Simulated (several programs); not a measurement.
What each method gives for NaCoO2 (R3m)

NaCoO2 (R3m) from a database structure, relaxed with r2SCAN in the unnamed code, was computed with several methods. It is trigonal, R3m (No. 160); conventional cell a = 2.865 Å, c = 15.867 Å, 9.40 Å³ an atom. Na has 6 O at 2.30–2.37 Å; Co has 6 O at 1.93 Å; O has 3 Co at 1.93 Å and 3 Na at 2.37 Å; O has 3 Co at 1.93 Å and 3 Na at 2.30 Å. The values are computed, spin-unpolarised, and not measurements.

```
Na Co O
1.0
     1.43255    0.82708    5.28904
    -1.43255    0.82708    5.28904
     0.00000   -1.65416    5.28904
Na Co O
1 1 2
Direct
  0.16925 0.16925 0.16925
  0.99932 0.99932 0.99932
  0.39559 0.39559 0.39559
  0.60348 0.60348 0.60348
```

Gaps and times are for a single point on this cell; volume and bulk modulus come from each method's own relaxation or energy curve at fixed shape, which is too stiff where a cell has free coordinates or axes. Times are rough, from shared hosts (AMD EPYC 9R45 96-Core Processor; Arm Neoverse V2). A double dagger marks a value from a curve with shape and coordinates held. Gaps from k meshes are read at a limited set of points (mesh, symmetry points, PBE's band edges), so each method's own least gap may be somewhat smaller. Minimal bases can be far off for gaps. Times of the plane-wave ladder aren't listed, since it ran on unlike processors and cards. The open d shell was run without spin, which may not be the ground state of these methods, hybrids least of all. GLLB-SC's gap includes the derivative discontinuity. d marks a direct gap, i an indirect one (no mark: not told apart), a dash a value that wasn't computed or didn't pass its checks.

```json
{"method": "PBEsol", "kind": "semilocal", "gap (eV)": "–", "own volume (Å³/atom)": "9.40", "bulk modulus (GPa)": "–", "atoms computed": "4", "processor time": "–"}
{"method": "light PBE (260 eV and a coarse mesh)", "kind": "light plane-wave", "gap (eV)": "0.88 i", "own volume (Å³/atom)": "–", "bulk modulus (GPa)": "–", "atoms computed": "4", "processor time": "1.6 s"}
{"method": "LDA", "kind": "semilocal", "gap (eV)": "0.73 i", "own volume (Å³/atom)": "9.02", "bulk modulus (GPa)": "–", "atoms computed": "4", "processor time": "–"}
{"method": "PBE", "kind": "semilocal", "gap (eV)": "0.97 i", "own volume (Å³/atom)": "9.78", "bulk modulus (GPa)": "165‡", "atoms computed": "4", "processor time": "–"}
{"method": "r2SCAN", "kind": "semilocal", "gap (eV)": "1.77 i", "own volume (Å³/atom)": "9.40", "bulk modulus (GPa)": "189‡", "atoms computed": "4", "processor time": "–"}
{"method": "PBE/single zeta (GPAW)", "kind": "small basis", "gap (eV)": "1.07 i", "own volume (Å³/atom)": "–", "bulk modulus (GPa)": "–", "atoms computed": "4", "processor time": "–"}
{"method": "PBE/SZV (CP2K)", "kind": "small basis", "gap (eV)": "0.95 i", "own volume (Å³/atom)": "–", "bulk modulus (GPa)": "–", "atoms computed": "4", "processor time": "–"}
{"method": "GLLB-SC (GPAW)", "kind": "model potential", "gap (eV)": "2.47", "own volume (Å³/atom)": "–", "bulk modulus (GPa)": "–", "atoms computed": "4", "processor time": "–"}
{"method": "LC-ωPBE", "kind": "hybrid", "gap (eV)": "9.45 i", "own volume (Å³/atom)": "–", "bulk modulus (GPa)": "–", "atoms computed": "4", "processor time": "–"}
{"method": "PBE/DZVP (CP2K)", "kind": "small basis", "gap (eV)": "1.00 i", "own volume (Å³/atom)": "–", "bulk modulus (GPa)": "–", "atoms computed": "4", "processor time": "–"}
{"method": "DDH-PBE0", "kind": "hybrid", "gap (eV)": "3.04 i", "own volume (Å³/atom)": "–", "bulk modulus (GPa)": "–", "atoms computed": "4", "processor time": "–"}
{"method": "PBE0", "kind": "hybrid", "gap (eV)": "4.86 i", "own volume (Å³/atom)": "–", "bulk modulus (GPa)": "–", "atoms computed": "4", "processor time": "–"}
{"method": "HSE06", "kind": "hybrid", "gap (eV)": "4.08 i", "own volume (Å³/atom)": "9.37", "bulk modulus (GPa)": "–", "atoms computed": "4", "processor time": "–"}
```

Volumes against r2SCAN's: PBEsol 0.0 %, LDA -4.1 %, PBE +4.1 %, HSE06 -0.4 %.
